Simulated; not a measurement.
**AgI: response to strain**

Aim: deform AgI (zz strain of -2 %) and compute stress, forces and field gradients with LAPW, PAW and all-electron datasets made for the crystal.

Method: DFT LDA, scalar-relativistic.

## (1) The structure to begin with

Symmetry: P6_3mc, No. 186, hexagonal system. Conventional cell: a = 4.580 Å, b = 4.580 Å, c = 7.510 Å, α = 90.00°, β = 90.00°, γ = 120.00°. Ag (site symmetry 3m) is surrounded by 4 I at 2.81 to 2.82 Å. I (site symmetry 3m) is surrounded by 4 Ag at 2.81 to 2.82 Å.

Structure file:

```xyz
4
Lattice="4.5800 0.0000 0.0000 -2.2900 3.9664 0.0000 0.0000 0.0000 7.5100" Properties=species:S:1:pos:R:3 pbc="T T T"
Ag    0.0000    2.6443    0.0000
Ag    2.2900    1.3221    3.7550
I     0.0000    2.6443    2.8163
I     2.2900    1.3221    6.5713
```

Atoms are numbered in the order of the input: Ag1, Ag2, I3, I4.

## (2) The deformed structure

Space group P6_3mc before, P6_3mc after.

## (3) LAPW, all electrons

Input file input.yaml:

```yaml
crystal:
  lattice:
    - [4.5800015808, 0.0, 0.0]
    - [-2.2900007904, 3.9663977183, 0.0]
    - [0.0, 0.0, 7.3598]
  atoms:
    - { symbol: Ag, position: [0.3333333333, 0.6666666667, 0.0] }
    - { symbol: Ag, position: [0.6666666667, 0.3333333333, 0.5] }
    - { symbol: I, position: [0.3333333333, 0.6666666667, 0.375] }
    - { symbol: I, position: [0.6666666667, 0.3333333333, 0.875] }
kpoints:
  mp_grid: { grid: [8, 8, 4] }
  band_path:
    path:
      - [0.0, 0.0, 0.0]
      - [0.5, 0.0, 0.0]
      - [0.3333333333, 0.3333333333, 0.0]
      - [0.0, 0.0, 0.0]
      - [0.0, 0.0, 0.5]
      - [0.5, 0.0, 0.5]
      - [0.3333333333, 0.3333333333, 0.5]
      - [0.0, 0.0, 0.5]
      - [0.5, 0.0, 0.5]
    npoints: 5
scf:
  occupations: { method: fermi_dirac, width: 0.01 }
hamiltonian:
  xc: lda
  pseudopotentials: { kind: all_electron, lapw: { basis_error: 0.0005 } }
output:
  forces: true
  stress: true
  eigenvalues: true
```

On the command line:

```sh
$ dft run input.yaml --threads 1 --pin off --max-ram 6144MiB --backend cpu --events-out ev --progress --plain --runs-dir out
```

The program printed:

```text
LAPW: plane waves up to 8.586 Å⁻¹, error target 5.0e-4 eV per atom; small_component_spin mean_spin; Ag in spheres of 1.392 Å, 29 of its electrons in bands, Dirac shells []; I in spheres of 1.368 Å, 25 of its electrons in bands, Dirac shells []
Engine: dft
Pseudopotentials: kind: all_electron
Pseudopotential: Ag, LAPW, valence charge 29, Koelling and Harmon's equation, gaussian nucleus
Pseudopotential: I, LAPW, valence charge 25, Koelling and Harmon's equation, gaussian nucleus
Functional definition: SPW92
  exchange = slater_x
  correlation = pw_c
Crystal: 4 atoms, lattice volume = 133.699 Å³
Basis set: ecut = 280.8903041369317 eV, 1413 PW (Γ), exchange–correlation at level 2
Bands: 65, of which v1, the nominal top of the filled ones, is band 54 counted from 1 (53 counted from 0)
Symmetry: 12 space group operations
Space group: P63mc (ITA 186), of the structure as read, at distance tolerance 5.1e-5 Å
k-points: 30 of 256 (time reversal used)
Non-local potential: Ag, projectors of the file, none
Non-local potential: I, projectors of the file, none
Initial density: superposition of atomic densities (chi_scale 0.1, normalization cell, long waves kept (reshape's long-wave potential 0.00 eV rms))
Initial wavefunctions: plane waves of lowest kinetic energy (no species holds an atomic orbital)
Functional: x = slater, c = lda
iter 1 solved again at ethr=1.92e-4 eV; its pass at ethr=1.00e-1 eV (dr2=2.08e-1 eV) is discarded
SCF iter   1: F=—  HF=-676018.876503 eV  |F-HF|=—  |Δ(HF+E_count)|=         —  Δρ=1.14e-2  dr2=2.11e-1  ethr=1.92e-4  ⟨swp⟩=3.1  Hψ=12360  notcnv=0
preconditioner: auto → Resta (q_TF=auto, 2.633 Å⁻¹)  ε∞=4.4  [insulator: Δε(μ)=0.938 eV  Ē_g=10.374 eV  σ=0.010 eV  W_gap=1.00  n_scr=36 (ndim 8)  ℏωp=19.3 eV  f_vac=0.294  D(μ)=0.00/eV (n_scr^D=0)  ε∞_Penn≈4.4]
SCF iter   2: F=—  HF=-676018.711297 eV  |F-HF|=—  |Δ(HF+E_count)|=   1.65e-1  Δρ=4.97e-3  dr2=3.54e-2  ethr=1.92e-4  ⟨swp⟩=3.0  Hψ=6081  notcnv=0
SCF iter   3: F=—  HF=-676018.667337 eV  |F-HF|=—  |Δ(HF+E_count)|=   4.40e-2  Δρ=4.20e-3  dr2=2.74e-2  ethr=3.28e-5  ⟨swp⟩=2.0  Hψ=5911  notcnv=0
iter 4 solved again at ethr=2.25e-6 eV; its pass at ethr=2.54e-5 eV (dr2=2.43e-3 eV) is discarded
SCF iter   4: F=—  HF=-676018.659838 eV  |F-HF|=—  |Δ(HF+E_count)|=         —  Δρ=1.14e-3  dr2=2.43e-3  ethr=2.25e-6  ⟨swp⟩=2.0  Hψ=9870  notcnv=0
the basis was enlarged: its passes take 155.8 KiB over the memory plan, 1 of 1 planned eigensolver slots
SCF iter   5: F=—  HF=-676018.659589 eV  |F-HF|=—  |Δ(HF+E_count)|=   2.50e-4  Δρ=2.08e-4  dr2=1.41e-4  ethr=2.25e-6  ⟨swp⟩=2.0  Hψ=5583  notcnv=0
SCF iter   6: F=—  HF=-676018.659566 eV  |F-HF|=—  |Δ(HF+E_count)|=   2.28e-5  Δρ=1.01e-4  dr2=2.08e-5  ethr=1.31e-7  ⟨swp⟩=2.0  Hψ=5584  notcnv=0
SCF iter   7: F=—  HF=-676018.659578 eV  |F-HF|=—  |Δ(HF+E_count)|=   1.18e-5  Δρ=3.91e-5  dr2=4.12e-6  ethr=1.93e-8  ⟨swp⟩=2.1  Hψ=5592  notcnv=0
SCF iter   8: F=—  HF=-676018.659581 eV  |F-HF|=—  |Δ(HF+E_count)|=   3.73e-6  Δρ=8.06e-6  dr2=2.19e-7  ethr=3.82e-9  ⟨swp⟩=3.0  Hψ=5718  notcnv=0
SCF iter   9: F=-676018.659581 eV  HF=-676018.659582 eV  |F-HF|=8.85e-9  |Δ(HF+E_count)|=   1.29e-7  Δρ=3.02e-6  dr2=2.26e-8  ethr=2.03e-10  ⟨swp⟩=3.0  Hψ=5704  notcnv=0
SCF 1 converged in 9 iterations: F = -676018.659581 eV  dr2 = 2.26e-8
NSCF: frozen V_eff on 41 k-points
SCF converged after 9 iterations
Free energy (F): -676018.659581 eV
Harris-Foulkes:  -676018.659582 eV  (|F-HF|=8.85e-9)
Internal energy: -676018.659581 eV  (E = F + TS)
E sigma→0 (E₀):  -676018.659581 eV
Fermi energy:    8.726006 eV
--- Per-component energies (eV) ---
  E_band       = -10413.341806
  E_kinetic    = 711581.265741
  E_xc         = -17428.197257
  E_electrostatic = -1370171.728065  (all electrons and nuclei)
  E_smearing   = -0.000000  (= −TS)
  E_closure    = 0.000000  (closes the sum)
  E_atoms      = -676006.475339  (free atoms, spherical and without spin; not in F)
  Σ components = -676018.659581   (vs F -676018.659581, Δ=0.00e0)
  Basis errors (estimates in eV, not in F): energy 2.1e-4 per atom: plane waves 1.9e-4 (1.1e-4 summed), levels above the bands 0.0e0, relativity 3.7e-9, radial functions 1.6e-5, core shells 1.3e-8; eigenvalues (radial functions only) 4.7e-7; not estimated: angular momenta, meshes, grids; target (lapw.basis_error) 5.0e-4; muffin-tin radii Ag 1.392 Å, I 1.368 Å
--- Forces (eV/Å), atoms counted from 1 ---
  atom   1  Ag     0.00000000     0.00000000    -0.08330929
  atom   2  Ag    -0.00000000    -0.00000000    -0.08330929
  atom   3  I      0.00000000     0.00000000     0.08330682
  atom   4  I     -0.00000000    -0.00000000     0.08330682
  max |Σ_I F_I| component: 4.95e-6 eV/Å
--- Stress (GPa, compression-positive) ---
       -1.916187       0.000000       0.000000
        0.000000      -1.916187       0.000000
        0.000000      -0.000000      -0.952353
  P = ⅓ Tr σ = -1.5949 GPa (-15.949 kbar)
--- Band table (eV; the first three rows and the last of 30) ---
  k-point 0: bands = ["-345.9390", "-345.9390", "-345.9390", "-345.9390", "-345.9367", "-345.9367", "-345.9367", "-345.9367", "-345.9354", "-345.9354", "-166.3842", "-166.3842", "-113.5769", "-113.5769", "-113.5760", "-113.5760", "-113.5760", "-113.5760", "-82.3185", "-82.3185", "-45.9087", "-45.9085", "-45.9039", "-45.9039", "-45.9038", "-45.9038", "-36.6574", "-36.6571", "-36.6554", "-36.6554", "-36.6553", "-36.6553", "-36.6514", "-36.6514", "-36.6513", "-36.6513", "-4.8665", "-4.5357", "3.7903", "3.8071", "3.8178", "3.8178", "3.9696", "3.9696", "4.9147", "4.9147", "5.0205", "5.0205", "5.1226", "7.3744", "7.3744", "8.1365", "8.1701", "8.1701", "9.2748", "10.5283", "13.7315", "13.7315", "14.0996", "14.7238", "14.7238", "15.4494", "16.6247", "16.7742", "16.7742"]
  k-point 1: bands = ["-345.9390", "-345.9390", "-345.9390", "-345.9390", "-345.9367", "-345.9367", "-345.9367", "-345.9367", "-345.9354", "-345.9354", "-166.3842", "-166.3842", "-113.5769", "-113.5769", "-113.5760", "-113.5760", "-113.5760", "-113.5760", "-82.3185", "-82.3185", "-45.9087", "-45.9086", "-45.9038", "-45.9038", "-45.9038", "-45.9038", "-36.6574", "-36.6571", "-36.6554", "-36.6554", "-36.6553", "-36.6553", "-36.6514", "-36.6514", "-36.6513", "-36.6513", "-4.8201", "-4.5862", "3.7165", "3.7413", "3.8339", "3.8339", "3.9403", "3.9403", "4.9354", "4.9354", "5.0112", "5.0112", "5.5307", "7.4185", "7.4840", "7.4840", "8.0458", "8.0458", "10.0049", "10.5941", "13.6473", "13.8020", "13.8020", "14.4730", "14.4730", "14.7530", "16.6707", "17.1951", "17.1951"]
  k-point 2: bands = ["-345.9390", "-345.9390", "-345.9390", "-345.9390", "-345.9367", "-345.9367", "-345.9367", "-345.9367", "-345.9354", "-345.9354", "-166.3842", "-166.3842", "-113.5769", "-113.5769", "-113.5760", "-113.5760", "-113.5760", "-113.5760", "-82.3185", "-82.3185", "-45.9086", "-45.9086", "-45.9038", "-45.9038", "-45.9038", "-45.9038", "-36.6572", "-36.6572", "-36.6553", "-36.6553", "-36.6553", "-36.6553", "-36.6514", "-36.6514", "-36.6514", "-36.6514", "-4.7052", "-4.7052", "3.6729", "3.6729", "3.8806", "3.8806", "3.8806", "3.8806", "4.9788", "4.9788", "4.9788", "4.9788", "6.4110", "6.4110", "7.7577", "7.7577", "7.7577", "7.7577", "10.6175", "10.6175", "13.6960", "13.6960", "14.0596", "14.0596", "14.0596", "14.0596", "17.1488", "17.1488", "18.2964"]
  k-point 29: bands = ["-345.9390", "-345.9390", "-345.9390", "-345.9390", "-345.9367", "-345.9367", "-345.9367", "-345.9367", "-345.9354", "-345.9354", "-166.3842", "-166.3842", "-113.5769", "-113.5769", "-113.5760", "-113.5760", "-113.5760", "-113.5760", "-82.3185", "-82.3185", "-45.9086", "-45.9086", "-45.9039", "-45.9039", "-45.9039", "-45.9039", "-36.6572", "-36.6572", "-36.6556", "-36.6556", "-36.6554", "-36.6554", "-36.6513", "-36.6513", "-36.6513", "-36.6513", "-4.4802", "-4.4802", "3.6922", "3.6922", "3.9994", "3.9994", "4.2088", "4.2088", "4.9319", "4.9319", "5.1625", "5.1625", "5.2922", "5.2922", "6.2000", "6.2000", "7.0215", "7.0215", "11.9431", "11.9431", "13.5326", "13.5326", "14.0429", "14.0429", "15.9067", "15.9067", "16.9778", "16.9778", "19.0236"]
```

Wall time 3 min (1 thread of Arm Neoverse V1, shared host); peak memory 0.61 GiB.

This run gives: pressure -1.59 GPa; gap 1.10 eV, direct at Γ; largest force 0.083 eV/Å.

## (4) Frozen-core PAW

Input file input.yaml:

```yaml
crystal:
  lattice:
    - [4.5800015808, 0.0, 0.0]
    - [-2.2900007904, 3.9663977183, 0.0]
    - [0.0, 0.0, 7.3598]
  atoms:
    - { symbol: Ag, position: [0.3333333333, 0.6666666667, 0.0] }
    - { symbol: Ag, position: [0.6666666667, 0.3333333333, 0.5] }
    - { symbol: I, position: [0.3333333333, 0.6666666667, 0.375] }
    - { symbol: I, position: [0.6666666667, 0.3333333333, 0.875] }
kpoints:
  mp_grid: { grid: [8, 8, 4] }
scf:
  occupations: { method: fermi_dirac, width: 0.01 }
hamiltonian:
  xc: lda
  pseudopotentials: { kind: paw }
output:
  forces: true
  stress: true
  eigenvalues: true
  efg: { contact_densities: true }
```

On the command line:

```sh
$ dft run input.yaml --threads 1 --pin off --max-ram 6144MiB --backend cpu --events-out ev --progress --plain --runs-dir out
```

The program printed:

```text
Ag, I: output.efg is read without spin–orbit coupling, which moves field gradients at and beside such atoms by some per cent and up to a factor of two; PAW files take it under magnetization.noncollinear and magnetization.spin_orbit
[... 1 set-up line as earlier in the session ...]
Pseudopotentials: kind: paw
Pseudopotential: Ag, paw, valence charge 19, recommended cutoff 420 eV (normal)
Pseudopotential: I, paw, valence charge 17, recommended cutoff 420 eV (normal)
[... 3 set-up lines as earlier in the session ...]
Crystal: 4 atoms, lattice volume = 133.699 Å³
Basis set: ecut = 420 eV, 2623 PW (Γ)
Bands: 44, of which v1, the nominal top of the filled ones, is band 36 counted from 1 (35 counted from 0)
[... 2 set-up lines as earlier in the session ...]
k-points: 30 of 256 (time reversal used)
Non-local potential: Ag, projectors of the file, l = 0: 3, l = 1: 2, l = 2: 2, l = 3: 1
Non-local potential: I, projectors of the file, l = 0: 2, l = 1: 2, l = 2: 2, l = 3: 2
PAW form: soft (Blöchl's): semilocal exchange-correlation on the pseudo side does not see the compensation charge
PAW frozen core: Ag, regenerated for the run's functional, and the local potential with it (the file was generated under x = pbe(κ = 0.804, μ = 0.2195149727645171), c = pbe(β = 0.06672455060314922))
PAW frozen core: I, regenerated for the run's functional, and the local potential with it (the file was generated under x = pbe(κ = 0.804, μ = 0.2195149727645171), c = pbe(β = 0.06672455060314922))
PAW one-centre angular grid: Ag, 590 points (default); XC on 64 Gauss nodes
PAW one-centre angular grid: I, 590 points (default); XC on 64 Gauss nodes
Initial density: superposition of atomic densities (neutral atoms: chi_scale 0, normalization atom), corrected by the library's trained network
Initial wavefunctions: pseudopotential atomic-orbital guess
[... 1 set-up line as earlier in the session ...]
SCF iter   1: F=—  HF=-29628.597657 eV  |F-HF|=—  |Δ(HF+E_count)|=         —  Δρ=7.26e-3  dr2=5.42e-2  ethr=1.77e-3  ⟨swp⟩=8.0  Hψ=5783  notcnv=0
preconditioner: auto → Resta (q_TF=auto, 2.461 Å⁻¹)  ε∞=5.1  [insulator: Δε(μ)=1.031 eV  Ē_g=9.554 eV  σ=0.010 eV  W_gap=1.00  n_scr=34 (ndim 8)  ℏωp=19.3 eV  f_vac=0.211  D(μ)=0.00/eV (n_scr^D=0)  ε∞_Penn≈5.1]
SCF iter   2: F=—  HF=-29628.583643 eV  |F-HF|=—  |Δ(HF+E_count)|=   1.40e-2  Δρ=2.86e-3  dr2=7.25e-3  ethr=7.53e-5  ⟨swp⟩=2.2  Hψ=2207  notcnv=0  defer=87
SCF iter   3: F=—  HF=-29628.582295 eV  |F-HF|=—  |Δ(HF+E_count)|=   1.35e-3  Δρ=1.24e-3  dr2=1.80e-3  ethr=1.01e-5  ⟨swp⟩=2.1  Hψ=1389  notcnv=0  defer=57
automatic band count: iteration 3 solves 43 bands in place of 44: the levels show a gap, and the empty bands left out lie too high to hold charge; the band table lists the bands solved (type scf.n_extra_bands for more)
SCF iter   4: F=—  HF=-29628.582141 eV  |F-HF|=—  |Δ(HF+E_count)|=   1.54e-4  Δρ=2.10e-4  dr2=7.80e-5  ethr=2.50e-6  ⟨swp⟩=2.0  Hψ=1843  notcnv=0  defer=57
SCF iter   5: F=—  HF=-29628.582203 eV  |F-HF|=—  |Δ(HF+E_count)|=   6.26e-5  Δρ=6.63e-5  dr2=1.11e-5  ethr=1.08e-7  ⟨swp⟩=1.5  Hψ=1336  notcnv=0  defer=57
SCF iter   6: F=—  HF=-29628.582210 eV  |F-HF|=—  |Δ(HF+E_count)|=   6.72e-6  Δρ=1.63e-5  dr2=6.06e-7  ethr=1.54e-8  ⟨swp⟩=2.0  Hψ=1737  notcnv=0  defer=57
SCF iter   7: F=-29628.582211 eV  HF=-29628.582211 eV  |F-HF|=8.80e-9  |Δ(HF+E_count)|=   4.63e-7  Δρ=5.69e-6  dr2=4.72e-8  ethr=1.39e-10  ⟨swp⟩=10.5  Hψ=5839  notcnv=0
SCF 1 converged in 7 iterations: F = -29628.582211 eV  dr2 = 4.72e-8
SCF converged after 7 iterations
Free energy (F): -29628.582211 eV
Harris-Foulkes:  -29628.582211 eV  (|F-HF|=8.80e-9)
Internal energy: -29628.582211 eV  (E = F + TS)
E sigma→0 (E₀):  -29628.582211 eV
Fermi energy:    7.386605 eV
--- Per-component energies (eV) ---
  E_band       = -1563.030014
  E_kinetic    = 1436.138938
  E_local      = -10958.898891  (includes V_loc(G=0)·N_el)
  E_nonlocal   = 6.728634
  E_hartree    = 5174.869988
  E_xc         = -619.141252
  E_vxc        = -722.926870  (∫ρ·V_xc dr)
  E_paw        = -16865.705022  (= ΣΔE_a)
  E_vpaw       = -1673.793305  (= ΣTr[D̂ρ^β])
  E_aug_tail   = 0.000674  (compensation charges beyond the density's cutoff)
  E_ewald      = -7805.587324
  E_core_change = 3.012045  (= ΣΔE_core)
  E_smearing   = -0.000000  (= −TS)
  E_closure    = -0.000000  (closes the sum)
  Σ components = -29628.582211   (vs F -29628.582211, Δ=0.00e0)
--- Forces (eV/Å), atoms counted from 1 ---
  atom   1  Ag    -0.00000000    -0.00000000    -0.08324585
  atom   2  Ag     0.00000000     0.00000000    -0.08324585
  atom   3  I      0.00000000    -0.00000000     0.08327405
  atom   4  I      0.00000000     0.00000000     0.08327405
  max |Σ_I F_I| component: 5.64e-5 eV/Å
--- Stress (GPa, compression-positive) ---
       -1.922858      -0.000000       0.000000
       -0.000000      -1.922858       0.000000
        0.000000      -0.000000      -0.959081
  P = ⅓ Tr σ = -1.6016 GPa (-16.016 kbar)
--- PAW observables at the nuclei: V_zz in 10²¹ V/m², potentials from the cell's mean, atoms counted from 1 ---
  atom   1  Ag V_zz =    -0.659197   η = 0.0000   by run symmetry: allowed
            electrostatic potential = -7473.956682 V   contact ρ = 944516.435162 e/Å³
  atom   2  Ag V_zz =    -0.659197   η = 0.0000   by run symmetry: allowed
            electrostatic potential = -7473.956682 V   contact ρ = 944516.435162 e/Å³
  atom   3  I  V_zz =    -0.054209   η = 0.0000   by run symmetry: allowed
            electrostatic potential = -8887.542156 V   contact ρ = 1597653.060139 e/Å³
  atom   4  I  V_zz =    -0.054209   η = 0.0000   by run symmetry: allowed
            electrostatic potential = -8887.542156 V   contact ρ = 1597653.060139 e/Å³
--- Band table (eV; the first three rows and the last of 30) ---
  k-point 0: bands = ["-83.6818", "-83.6818", "-47.2655", "-47.2653", "-47.2603", "-47.2603", "-47.2603", "-47.2603", "-38.0068", "-38.0065", "-38.0047", "-38.0047", "-38.0047", "-38.0047", "-38.0011", "-38.0011", "-38.0009", "-38.0009", "-6.2023", "-5.8714", "2.4529", "2.4677", "2.4806", "2.4806", "2.6322", "2.6322", "3.5775", "3.5775", "3.6832", "3.6832", "3.7850", "6.0346", "6.0346", "6.7961", "6.8297", "6.8297", "7.9364", "9.1896", "12.3945", "12.3945", "12.7629", "13.3865", "13.3865"]
  k-point 1: bands = ["-83.6818", "-83.6818", "-47.2655", "-47.2654", "-47.2603", "-47.2603", "-47.2603", "-47.2603", "-38.0068", "-38.0066", "-38.0047", "-38.0047", "-38.0047", "-38.0047", "-38.0010", "-38.0010", "-38.0009", "-38.0009", "-6.1559", "-5.9220", "2.3778", "2.4038", "2.4966", "2.4966", "2.6029", "2.6029", "3.5981", "3.5981", "3.6740", "3.6740", "4.1925", "6.0788", "6.1441", "6.1441", "6.7055", "6.7055", "8.6662", "9.2555", "12.3099", "12.4648", "12.4648", "13.1355", "13.1355"]
  k-point 2: bands = ["-83.6818", "-83.6818", "-47.2654", "-47.2654", "-47.2603", "-47.2603", "-47.2603", "-47.2603", "-38.0067", "-38.0067", "-38.0047", "-38.0047", "-38.0047", "-38.0047", "-38.0010", "-38.0010", "-38.0010", "-38.0010", "-6.0410", "-6.0410", "2.3349", "2.3349", "2.5433", "2.5433", "2.5433", "2.5433", "3.6416", "3.6416", "3.6416", "3.6416", "5.0719", "5.0719", "6.4176", "6.4176", "6.4176", "6.4176", "9.2789", "9.2789", "12.3576", "12.3576", "12.7221", "12.7221", "12.7221"]
  k-point 29: bands = ["-83.6818", "-83.6818", "-47.2654", "-47.2654", "-47.2604", "-47.2604", "-47.2604", "-47.2604", "-38.0066", "-38.0066", "-38.0049", "-38.0049", "-38.0048", "-38.0048", "-38.0010", "-38.0010", "-38.0009", "-38.0009", "-5.8159", "-5.8159", "2.3537", "2.3537", "2.6615", "2.6615", "2.8710", "2.8710", "3.5947", "3.5947", "3.8249", "3.8249", "3.9546", "3.9546", "4.8608", "4.8608", "5.6818", "5.6818", "10.6043", "10.6043", "12.1934", "12.1934", "12.7039", "12.7039", "14.5683"]
```

Wall time 16 s (1 thread of Arm Neoverse V1, shared host); peak memory 0.42 GiB.

Read from it: pressure -1.60 GPa; gap on the k mesh 1.11 eV; largest force 0.083 eV/Å; Vzz Ag1 -0.66 (η = 0.00), I3 -0.05 (η = 0.00) (10²¹ V/m²).

(Part 1 of 2 ends here.)
